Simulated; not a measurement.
LaMg:

```
CELL_PARAMETERS angstrom
3.96500 0.00000 0.00000
0.00000 3.96500 0.00000
0.00000 0.00000 3.96500
ATOMIC_POSITIONS crystal
La 0.50000 0.50000 0.50000
Mg 0.00000 0.00000 0.00000
```

Base run:

```yaml
Program: an electronic-structure code
Functional: r2SCAN
Potentials_or_basis: all-electron LAPW, scalar-relativistic
Cutoff: 118 eV (chosen from the basis error)
Basis_error_allowed: 0.001 eV/atom
k_mesh: 7 × 7 × 7
Occupations: fermi-dirac, width 0.05 eV
Spin: no spin polarisation
```

Its results: pressure 0.6 GPa.

Question: The run is repeated on the same cell with these changes: functional from r2SCAN to LDA. What comes out?

Answer: Pressure -2.5 GPa.

Cost: of two timed runs behind this (inputs of 2 atoms), the shorter took 13 s of wall time and the longer 21 s, on 2 threads of Intel Xeon at 2.5 GHz (Skylake/Cascade Lake). The hosts were shared, and the program was a development build.
